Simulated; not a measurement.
toluene on the (111) surface of InSb, space group F-43m (No. 216) (top face towards +c; held atoms: 1, 2, 3, 4, 5, 6, 7, 8), one molecule per 74.2 Å². Starting structure (upright, lowest atom H over a hollow Sb-In site; the molecule's atoms stand last):

```
CELL_PARAMETERS angstrom
9.25864 0.00000 0.00000
-4.62932 8.01822 0.00000
0.00000 0.00000 28.51538
ATOMIC_POSITIONS crystal
Sb 0.50000 0.00000 0.28055
Sb 0.50000 0.50000 0.28055
Sb 0.00000 0.00000 0.28055
Sb 0.00000 0.50000 0.28055
In 0.16667 0.83333 0.31369
In 0.16667 0.33333 0.31369
In 0.66667 0.83333 0.31369
In 0.66667 0.33333 0.31369
Sb 0.66667 0.83333 0.41893
Sb 0.66667 0.33333 0.41893
Sb 0.16667 0.83333 0.41893
Sb 0.16667 0.33333 0.41893
In 0.33333 0.66667 0.44589
In 0.33333 0.16667 0.44589
In 0.83333 0.66667 0.44589
In 0.83333 0.16667 0.44589
C 0.00000 0.00013 0.68006
C 0.99999 0.00366 0.62748
C 0.15123 0.07753 0.60264
C 0.15096 0.07664 0.55359
C 0.99999 0.00073 0.52908
C 0.84903 0.92504 0.55359
C 0.84877 0.92566 0.60264
H 0.88777 0.99928 0.69420
H 0.11192 0.11182 0.69420
H 0.00032 0.88639 0.69220
H 0.26906 0.13573 0.62121
H 0.26781 0.13439 0.53458
H 0.00000 0.00000 0.49113
H 0.73220 0.86546 0.53458
H 0.73094 0.86555 0.62121
```

Method: DFT PBE+D3(BJ), scalar-relativistic, plane waves, PAW. Settings: cutoff 420 eV, Γ-centred mesh 3×3×1 on the computed 31-atom cell, Gaussian smearing of 0.10 eV; no spin polarisation. The cell repeats along c with a dipole correction in the vacuum.

E_ads is per molecule, from the clean relaxed slab and the free relaxed molecule; negative means bound; no zero-point or thermal terms, forces under 0.04 eV/Å, and the free molecule is spin-polarised where open-shell. Heights count from the highest slab atom.

Task: What does it relax to?

Result: E_ads = -0.46 eV; the molecule stays whole. Final structure after 15 steps:

```
CELL_PARAMETERS angstrom
9.25864 0.00000 0.00000
-4.62932 8.01822 0.00000
0.00000 0.00000 28.51538
ATOMIC_POSITIONS crystal
Sb 0.50000 0.00000 0.28055
Sb 0.50000 0.50000 0.28055
Sb 0.00000 0.00000 0.28055
Sb 0.00000 0.50000 0.28055
In 0.16667 0.83333 0.31369
In 0.16667 0.33333 0.31369
In 0.66667 0.83333 0.31369
In 0.66667 0.33333 0.31369
Sb 0.62939 0.81461 0.41707
Sb 0.66906 0.33442 0.41893
Sb 0.18717 0.81514 0.41701
Sb 0.18722 0.37189 0.41700
In 0.33338 0.66660 0.48412
In 0.31896 0.15939 0.42811
In 0.84344 0.68490 0.42927
In 0.84350 0.15837 0.42929
C 0.98434 0.99210 0.68511
C 0.98655 0.99557 0.63232
C 0.13789 0.07133 0.60767
C 0.14044 0.07152 0.55878
C 0.99118 0.99594 0.53365
C 0.83957 0.92055 0.55764
C 0.83767 0.92069 0.60658
H 0.87208 0.98845 0.69906
H 0.09395 0.10167 0.69980
H 0.98537 0.88095 0.69836
H 0.25517 0.13121 0.62711
H 0.25964 0.13148 0.54027
H 0.99309 0.99637 0.49538
H 0.72252 0.86193 0.53808
H 0.71861 0.86198 0.62514
```

Each end is the local minimum that its start leads to.

Wall time of the runs, where recorded: PBE+D3(BJ) cell relaxation (2 atoms), 9.5 s; PBE+D3(BJ) single point (3 runs, 15 to 31 atoms), 10 to 65 s each; PBE+D3(BJ) relaxation (3 runs, 16 to 31 atoms), 42 s to 44 min each. They ran on 4 threads of Arm Neoverse V2. Launch command of the longest: `dft run input.yaml --threads 4 --pin off --max-ram 10240MiB --backend cpu --events-out ev --progress --plain --runs-dir out`. This isn't a like-for-like benchmark. The hosts were shared, so the times are rough. The program was a development build.
